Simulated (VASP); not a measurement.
Here is a VASP 6.6.1 calculation.

The input INCAR:

```
PREC     = Accurate       # precision mode
ENCUT    = 520            # plane-wave cutoff, eV
EDIFF    = 1E-7           # SCF threshold, eV
ISMEAR   = 0              # smearing method
SIGMA    = 0.1            # smearing width, eV
LREAL    = F              # projectors in reciprocal space
LASPH    = T              # aspherical terms in the spheres
NELM     = 60             # most SCF steps
ALGO     = Normal         # electronic algorithm
ISIF     = 2              # what is computed and relaxed
LWAVE    = F              # write WAVECAR
LCHARG   = T              # write CHGCAR
GGA      = PE             # functional
IVDW     = 12             # dispersion correction
LELF     = T              # ELF
LVHAR    = T            
NBANDS   = 35             # bands
```

The input KPOINTS:

```
Automatic mesh
0
Gamma
  6 6 1
```

POSCAR

```
WSeS
1.0
    3.2478306547      0.0000000000      0.0000000000
   -1.6239153274      2.8127038542      0.0000000000
    0.0000000000      0.0000000000     22.7733826700
W Se S
2 2 2
Direct
    0.0000000000      0.0000000000      0.1505471500
    0.3333333300      0.6666666700      0.4513228000
    0.0000000000      0.0000000000      0.5253813700
    0.0000000000      0.0000000000      0.3772039400
    0.3333333300      0.6666666700      0.0830462700
    0.3333333300      0.6666666700      0.2181024600
```

Potentials or basis: VASP PAW PBE potentials, release 64 (W_sv, Se, S).

The run is started by

```sh
$ cat potpaw_PBE.64/W_sv/POTCAR potpaw_PBE.64/Se/POTCAR potpaw_PBE.64/S/POTCAR > POTCAR
$ mpirun -np 1 vasp_std > vasp.out
```

(1) Predict the dispersion energy per atom.

(2) Estimate the largest force.

(3) Estimate the band gap on the k mesh.

## Answers

(1) -0.362 eV.

(2) 0.343 eV/Å.

(3) 0.81 eV, direct.

Caveat: spin-orbit coupling is left out, which moves the levels of the heavy elements.

The PBE+D3(BJ) single point behind this (6 atoms in its input) took 2.1 min of wall time on one MPI rank of AMD EPYC 7R43 (Zen 3). The host was shared with other jobs.
